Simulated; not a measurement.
YSb:

```
CELL_PARAMETERS angstrom
0.00000 3.09500 3.09500
3.09500 0.00000 3.09500
3.09500 3.09500 0.00000
ATOMIC_POSITIONS crystal
Sb 0.00000 0.00000 0.00000
Y 0.50000 0.50000 0.50000
```

Base run:

| Quantity | Value |
| --- | --- |
| Program | unnamed code |
| Functional | BLYP |
| Potentials or basis | built-in PAW |
| Cutoff | 420 eV (not typed: the program's choice for these potentials) |
| k mesh | 8 × 8 × 8 |
| Occupations | fermi-dirac, width 0.05 eV |
| Spin | no spin polarisation |

Its results: band gap on the k mesh none (metal or under the smearing width); pressure 3.5 GPa.

**Question.** After a change of settings the same cell gave: band gap on the k mesh none (metal or under the smearing width); pressure 1.7 GPa. Which change was it?
A. functional from BLYP to PBEsol
B. functional from BLYP to r2SCAN; cutoff from 420 eV (not typed: the program's choice for these potentials) to 500 eV (not typed: the program's choice for these potentials)
C. functional from BLYP to revPBE

**Answer.** C.

Caveats: spin-orbit coupling is left out, which moves the levels of the heavy elements; the PAW data sets come from PBE, with cores solved anew for the run's functional, which leaves a small shift of forces and pressure.

Runs at the PBE level aren't shown here.

Run times: 5 timed runs behind this (inputs of 2 atoms) took 2 to 6.8 s of wall time each (median 2.3 s), on 2 threads of Arm Neoverse V2. Of these: BLYP band structure, 2 s; PBEsol band structure, 2.3 s; revPBE band structure, 2.3 s; r2SCAN band structure, 6.8 s. The times give a sense of scale, and aren't a controlled comparison. The hosts were shared with other jobs. The program was a development build.
